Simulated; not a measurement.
The system is TaNi3.

```xyz
4
Lattice="-1.8135 1.8135 3.7275 1.8135 -1.8135 3.7275 1.8135 1.8135 -3.7275" Properties=species:S:1:pos:R:3 pbc="T T T"
Ta    0.0000    0.0000    0.0000
Ni    0.0000    0.0000    3.7275
Ni    1.8135    0.0000    1.8638
Ni    0.0000    1.8135    1.8638
```

Base run:

```yaml
Program: an electronic-structure code
Functional: PBE
Potentials_or_basis: built-in PAW
Cutoff: "420 eV (not typed: the program's choice for these potentials)"
k_mesh: 9 × 9 × 9
Occupations: fermi-dirac, width 0.05 eV
Spin: collinear spin, ferromagnetic start
Starting_moments: "[0.0, 1.2666666667, 1.2666666667, 1.2666666667] μB"
Fixed_moment: 3.8 μB
```

Its results: pressure 13.1 GPa; site moments Ta +0.53; Ni +1.06, +0.88 μB.

The run is repeated on the same cell with these changes: fixed moment from 3.8 μB to 2.2 μB; moments at the start from [0.0, 1.27, 1.27, 1.27] to [0.0, 0.73, 0.73, 0.73]. What comes out?

Pressure 7.1 GPa; site moments Ta +0.26; Ni +0.58, +0.56 μB.

Caveats: the total moment is fixed, so each spin has its own Fermi level; the thresholds are loose for stress.

Run times: of two timed runs behind this (PBE single point; inputs of 4 atoms), the shorter needed 13 s of wall time and the longer 24 s, on 2 threads of Arm Neoverse V1. The hosts were shared, so the times are rough. The program was a development build.
